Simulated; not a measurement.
Na3N, DFT, PBEsol, PAW with the program's default frozen-core files, scalar-relativistic, run on 2 threads of Arm Neoverse V1 on a shared host.

The cell comes from COD entry 4308277, which wasn't checked; take it as a given geometry.

Command: `dft run input.yaml --threads 2 --pin off --max-ram 6144MiB --backend cpu --events-out ev --progress --plain --runs-dir out`

```yaml
crystal:
  lattice:
    - [4.725, 0.0, 0.0]
    - [0.0, 4.725, 0.0]
    - [0.0, 0.0, 4.725]
  atoms:
    - { symbol: Na, position: [0.5, 0.0, 0.0] }
    - { symbol: Na, position: [0.0, 0.5, 0.0] }
    - { symbol: Na, position: [0.0, 0.0, 0.5] }
    - { symbol: "N", position: [0.0, 0.0, 0.0] }
kpoints:
  mp_grid: { grid: [4, 4, 4] }
scf:
  occupations: { method: fermi_dirac, width: 0.08 }
hamiltonian:
  xc: pbesol
  pseudopotentials: { kind: paw }
output:
  forces: true
  stress: true
md:
  timestep: 3.0
  n_steps: 15
  ensemble: nvt_langevin
  temperature: 800
  initial_velocities: maxwell_boltzmann
  seed: 439796
```

(1) How large is the problem that the program sets up?

(2) About how long does it take, and how much memory does it use?

Results:

(1) 36 irreducible k-points, 2103 plane waves at Γ, 20 bands.

(2) 40 s of wall time for 106 SCF iterations, with a peak of 0.43 GiB. Times on shared machines scatter by tens of per cent.
